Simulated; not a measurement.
# Ac (Fm-3m): reference runs

Reference runs on Ac: the cell as given and a disturbed copy.

Everything below comes from runs of the program. Logs are shortened: lines on timing, memory, paths and dates and some standing lists are left out, and cuts for length are marked.

## (1) Starting point

It takes space group Fm-3m (No. 225, cubic). The conventional cell has a = 5.311 Å, b = 5.311 Å, c = 5.311 Å, α = 90.00°, β = 90.00°, γ = 90.00°. Ac (site symmetry m-3m) is surrounded by 12 Ac at 3.76 Å.

## (2) Single point, PBEsol

The input, input.yaml:

```yaml
crystal:
  lattice:
    - [0.0, 2.6555, 2.6555]
    - [2.6555, 0.0, 2.6555]
    - [2.6555, 2.6555, 0.0]
  atoms:
    - { symbol: Ac, position: [0.0, 0.0, 0.0] }
kpoints:
  mp_grid: { grid: [9, 9, 9] }
scf:
  occupations: { method: fermi_dirac, width: 0.05 }
hamiltonian:
  xc: pbesol
  pseudopotentials: { kind: all_electron, lapw: { basis_error: 0.001 } }
output:
  forces: true
  stress: true
  eigenvalues: true
  populations: true
```

Potentials or basis: all-electron LAPW, scalar-relativistic.

The run is started by

```console
> dft run input.yaml --threads 2 --pin off --max-ram 6144MiB --backend cpu --events-out ev --progress --plain --runs-dir out
```

Log:

```text
Warning: RAYON_NUM_THREADS=2 ignored (pool sized by the plan → 2); use --threads N
Ac: projections on atomic orbitals take those of the free atom 1s2 2s2 2p6 3s2 3p6 3d10 4s2 4p6 4d10 4f14 5s2 5p6 5d10 5f0 6s2 6p6 6d1 7s2, of charge +0.00 (hamiltonian.pseudopotentials.projection_atoms)
LAPW: plane waves up to 5.502 Å⁻¹, error target 1.0e-3 eV per atom; small_component_spin mean_spin; Ac in spheres of 1.878 Å, 27 of its electrons in bands, Dirac shells [] (how accurate: hamiltonian.pseudopotentials.lapw.basis_error, Limitations)
Engine: dft, x86_64-unknown-linux-gnu
Pseudopotentials: kind: all_electron
Pseudopotential: Ac, LAPW, valence charge 27, lapw/all_electron/scalar/gaussian/Ac, Koelling and Harmon's equation, gaussian nucleus
Functional definition: PBEsol
  exchange = pbesol_x
  correlation = pbesol_c
Crystal: 1 atoms, lattice volume = 37.451 Å³
Basis set: ecut = 115.31739226929007 eV, 113 PW (Γ), exchange–correlation at level 2
Bands: 18, of which v1, the nominal top of the filled ones, is band 14 counted from 1 (13 counted from 0)
Symmetry: 48 space group operations
Space group: Fm-3m (ITA 225), of the structure as read, at distance tolerance 3.3e-5 Å
k-points: 35 of 729
Non-local potential: Ac, projectors of the file, none
Initial density: superposition of atomic densities (chi_scale 0.1, normalization cell)
Initial wavefunctions: plane waves of lowest kinetic energy (no species holds an atomic orbital)
Functional: x = pbesol(κ = 0.804, μ = 0.12345679012345678), c = pbesol(β = 0.046)
iter 1 solved again at ethr=3.01e-5 eV; its pass at ethr=1.00e-1 eV (dr2=8.14e-3 eV) is discarded
SCF iter   1: F=—  HF=-698927.163903 eV  |F-HF|=—  |Δ(HF+E_count)|=         —  Δρ=4.66e-3  dr2=8.25e-3  ethr=3.01e-5  ⟨swp⟩=3.7  Hψ=4490  notcnv=0
preconditioner: auto → none  [insulator: Δε(μ)=0.154 eV  Ē_g=13.171 eV  σ=0.050 eV  W_gap=0.57  n_scr=14 (ndim 8)  ℏωp=18.2 eV  f_vac=0.000  D(μ)=1.50/eV (n_scr^D=14)  ε∞_Penn≈2.9]
SCF iter   2: F=—  HF=-698927.132461 eV  |F-HF|=—  |Δ(HF+E_count)|=   3.14e-2  Δρ=1.86e-3  dr2=1.21e-3  ethr=3.01e-5  ⟨swp⟩=2.4  Hψ=2163  notcnv=0
iter 3 solved again at ethr=4.34e-7 eV; its pass at ethr=4.49e-6 eV (dr2=1.17e-4 eV) is discarded
SCF iter   3: F=—  HF=-698927.131168 eV  |F-HF|=—  |Δ(HF+E_count)|=   1.29e-3  Δρ=5.90e-4  dr2=1.17e-4  ethr=4.34e-7  ⟨swp⟩=2.0  Hψ=3274  notcnv=0
SCF iter   4: F=—  HF=-698927.131167 eV  |F-HF|=—  |Δ(HF+E_count)|=   1.17e-6  Δρ=1.39e-4  dr2=6.15e-6  ethr=4.34e-7  ⟨swp⟩=2.0  Hψ=2022  notcnv=0
SCF iter   5: F=-698927.131171 eV  HF=-698927.131170 eV  |F-HF|=5.30e-8  |Δ(HF+E_count)|=   3.37e-6  Δρ=1.60e-5  dr2=8.89e-8  ethr=2.28e-8  ⟨swp⟩=2.2  Hψ=2029  notcnv=0
SCF 1 converged in 5 iterations: F = -698927.131171 eV  dr2 = 8.89e-8
the search or the solves at the SCF's close seem to have found levels that the self-consistency loop had missed (the run counts 1). By its estimate they hold under 1e-12 electrons; where the run keeps them, the occupations were computed again with them
SCF converged after 5 iterations
Free energy (F): -698927.131171 eV
Harris-Foulkes:  -698927.131170 eV  (|F-HF|=5.30e-8)
Internal energy: -698927.118208 eV  (E = F + TS)
E sigma→0 (E₀):  -698927.124689 eV
Entropy (-TS):   -0.012963 eV (-12.963 meV/atom)
Fermi energy:    17.861939 eV
--- Per-component energies (eV) ---
  E_band       = -1441.852457
  E_kinetic    = 830524.193404
  E_xc         = -12021.291395
  E_electrostatic = -1517430.020217  (all electrons and nuclei)
  E_smearing   = -0.012963  (= −TS)
  E_closure    = 0.000000  (closes the sum)
  E_atoms      = -698922.708905  (free atoms, spherical and without spin; not in F)
  Σ components = -698927.131171   (vs F -698927.131171, Δ=0.00e0)
  Basis errors (estimates in eV, not in F): energy 1.7e-4 per atom: plane waves 1.6e-4 (1.1e-4 summed), levels above the bands 2.1e-31, relativity 1.6e-8, radial functions 9.3e-6, core shells 2.2e-7; eigenvalues (radial functions only) 8.1e-7; not estimated: angular momenta, meshes, grids; target (lapw.basis_error) 1.0e-3; muffin-tin radii Ac 1.878 Å
--- Forces (eV/Å), atoms counted from 1 ---
  atom   1  Ac    -0.00000000     0.00000000     0.00000000
  max |Σ_I F_I| component: 6.98e-32 eV/Å
--- Stress (GPa, compression-positive) ---
        3.810402       0.000000      -0.000000
        0.000000       3.810402      -0.000000
       -0.000000      -0.000000       3.810402
  P = ⅓ Tr σ = 3.8104 GPa (38.104 kbar)
--- Band table (eV; the first three rows and the last of 35) ---
  k-point 0: bands = ["-151.3726", "-151.3726", "-151.3726", "-56.5981", "-56.5981", "-56.5953", "-56.5953", "-56.5953", "-17.4389", "3.7853", "3.7853", "3.7853", "13.5669", "19.5411", "19.5411", "19.5411", "20.2798", "21.9882"]
  k-point 1: bands = ["-151.3726", "-151.3726", "-151.3726", "-56.5981", "-56.5981", "-56.5952", "-56.5952", "-56.5952", "-17.4163", "3.4677", "3.7510", "3.7510", "14.0594", "18.7911", "19.6712", "19.6712", "21.1700", "21.5143"]
  k-point 2: bands = ["-151.3726", "-151.3726", "-151.3726", "-56.5981", "-56.5981", "-56.5951", "-56.5950", "-56.5950", "-17.3583", "2.7602", "3.6658", "3.6658", "15.0475", "18.4588", "19.7711", "19.7711", "21.0870", "21.2661"]
  k-point 34: bands = ["-151.3726", "-151.3726", "-151.3726", "-56.5981", "-56.5978", "-56.5950", "-56.5947", "-56.5942", "-17.1791", "2.1951", "2.4633", "2.9966", "16.9498", "18.1111", "18.6280", "20.1139", "22.3731", "22.4025"]
--- Löwdin populations: 1 site ---
  site symbol       q [e]
     0     Ac     88.9952
  spilling = 0.000054 (of n_electrons = 89.000000)
```

populations.tsv:

```text
# site	symbol	l	j	q
# orbitals = lowdin
# n_electrons = 89.000000
# spilling = 0.000054
# projection_atom_Ac: 1s2 2s2 2p6 3s2 3p6 3d10 4s2 4p6 4d10 4f14 5s2 5p6 5d10 5f0 6s2 6p6 6d1 7s2
0	Ac	0_1S	-	2.000000
0	Ac	0_2S	-	1.999990
0	Ac	0_3S	-	1.999873
0	Ac	0_4S	-	1.998888
0	Ac	0_5S	-	1.989793
0	Ac	0_6S	-	1.881759
0	Ac	0_7S	-	0.569913
0	Ac	1_2P	-	6.000000
0	Ac	1_3P	-	5.999999
0	Ac	1_4P	-	5.999946
0	Ac	1_5P	-	5.997501
0	Ac	1_6P	-	5.748666
0	Ac	2_3D	-	10.000000
0	Ac	2_4D	-	9.999995
0	Ac	2_5D	-	9.998643
0	Ac	2_6D	-	2.495327
0	Ac	3_4F	-	13.999998
0	Ac	3_5F	-	0.314934
```

It took 2.2 s on 2 threads of AMD EPYC 7R43 (Zen 3), shared host; peak memory 0.27 GiB.

What came out:

```
Free energy            : -698927.1312 eV
Pressure               : 3.8 GPa
Band gap on the k mesh : none (metal or under the smearing width)
```

Caveat: spin-orbit coupling is left out, which moves the levels of the heavy elements.

## (3) Single point, PBEsol (cell strained at random at fixed volume)

Changes to input.yaml since step 2:

```diff
@@ -2,7 +2,7 @@
   lattice:
-    - [0.0, 2.6555, 2.6555]
-    - [2.6555, 0.0, 2.6555]
-    - [2.6555, 2.6555, 0.0]
+    - [-0.046064, 2.664449, 2.78222]
+    - [2.519649, -0.001216, 2.737371]
+    - [2.536826, 2.636777, -0.018393]
   atoms:
-    - { symbol: Ac, position: [0.0, 0.0, 0.0] }
+    - { symbol: Ac, position: [-0.01204, 0.006857, -0.005195] }
 kpoints:
```

Potentials or basis: all-electron LAPW, scalar-relativistic.

The run is started by

```console
> dft run input.yaml --threads 2 --pin off --max-ram 6144MiB --backend cpu --events-out ev --progress --plain --runs-dir out
```

Log:

```text
Warning: RAYON_NUM_THREADS=2 ignored (pool sized by the plan → 2); use --threads N
Ac: projections on atomic orbitals take those of the free atom 1s2 2s2 2p6 3s2 3p6 3d10 4s2 4p6 4d10 4f14 5s2 5p6 5d10 5f0 6s2 6p6 6d1 7s2, of charge +0.00 (hamiltonian.pseudopotentials.projection_atoms)
LAPW: plane waves up to 5.652 Å⁻¹, error target 1.0e-3 eV per atom; small_component_spin mean_spin; Ac in spheres of 1.830 Å, 27 of its electrons in bands, Dirac shells [] (how accurate: hamiltonian.pseudopotentials.lapw.basis_error, Limitations)
[... 6 set-up lines as earlier in the session ...]
Crystal: 1 atoms, lattice volume = 37.451 Å³
Basis set: ecut = 121.7082022203614 eV, 115 PW (Γ), exchange–correlation at level 2
Bands: 18, of which v1, the nominal top of the filled ones, is band 14 counted from 1 (13 counted from 0)
Symmetry: 2 space group operations
[... 34 lines left out ...]
--- Forces (eV/Å), atoms counted from 1 ---
  atom   1  Ac     0.00000000     0.00000000     0.00000000
  max |Σ_I F_I| component: 0.00e0 eV/Å
--- Stress (GPa, compression-positive) ---
        5.159303       0.376247       0.688804
        0.376247       4.077186      -0.277198
        0.688804      -0.277198       2.457241
  P = ⅓ Tr σ = 3.8979 GPa (38.979 kbar)
--- Band table (eV; the first three rows and the last of 365) ---
  k-point 0: bands = ["-151.3775", "-151.3769", "-151.3730", "-56.6043", "-56.6009", "-56.5990", "-56.5973", "-56.5966", "-17.4451", "3.7250", "3.7940", "3.8284", "13.5689", "19.1002", "19.6034", "20.0167", "20.3086", "21.6203"]
  k-point 1: bands = ["-151.3775", "-151.3769", "-151.3730", "-56.6043", "-56.6008", "-56.5990", "-56.5973", "-56.5966", "-17.4222", "3.4615", "3.7152", "3.7836", "14.0609", "18.7684", "19.4173", "19.9884", "20.9826", "21.3538"]
  k-point 2: bands = ["-151.3775", "-151.3769", "-151.3730", "-56.6041", "-56.6007", "-56.5989", "-56.5973", "-56.5964", "-17.3637", "2.7533", "3.6082", "3.7204", "15.0480", "18.4638", "19.3839", "20.1723", "20.9344", "21.1783"]
  k-point 364: bands = ["-151.3775", "-151.3769", "-151.3730", "-56.6043", "-56.6009", "-56.5981", "-56.5969", "-56.5963", "-17.2486", "1.7298", "3.3593", "3.4533", "15.9247", "18.5496", "19.2217", "20.5212", "21.6800", "22.1128"]
--- Löwdin populations: 1 site ---
  site symbol       q [e]
     0     Ac     88.9953
  spilling = 0.000053 (of n_electrons = 89.000000)
```

populations.tsv:

```text
# site	symbol	l	j	q
# orbitals = lowdin
# n_electrons = 89.000000
# spilling = 0.000053
# projection_atom_Ac: 1s2 2s2 2p6 3s2 3p6 3d10 4s2 4p6 4d10 4f14 5s2 5p6 5d10 5f0 6s2 6p6 6d1 7s2
0	Ac	0_1S	-	2.000000
0	Ac	0_2S	-	1.999990
0	Ac	0_3S	-	1.999872
0	Ac	0_4S	-	1.998881
0	Ac	0_5S	-	1.989719
0	Ac	0_6S	-	1.881008
0	Ac	0_7S	-	0.568886
0	Ac	1_2P	-	6.000000
0	Ac	1_3P	-	5.999999
0	Ac	1_4P	-	5.999946
0	Ac	1_5P	-	5.997489
0	Ac	1_6P	-	5.748161
0	Ac	2_3D	-	10.000000
0	Ac	2_4D	-	9.999995
0	Ac	2_5D	-	9.998629
0	Ac	2_6D	-	2.498950
0	Ac	3_4F	-	13.999998
0	Ac	3_5F	-	0.313775
```

Wall time 14 s (2 threads of AMD EPYC 7R43 (Zen 3), shared host); peak memory 0.46 GiB.

Results:

```yaml
Free_energy: -698927.1153 eV
Pressure: 3.9 GPa
Band_gap_on_the_k_mesh: none (metal or under the smearing width)
```

Caveat: spin-orbit coupling is left out, which moves the levels of the heavy elements.
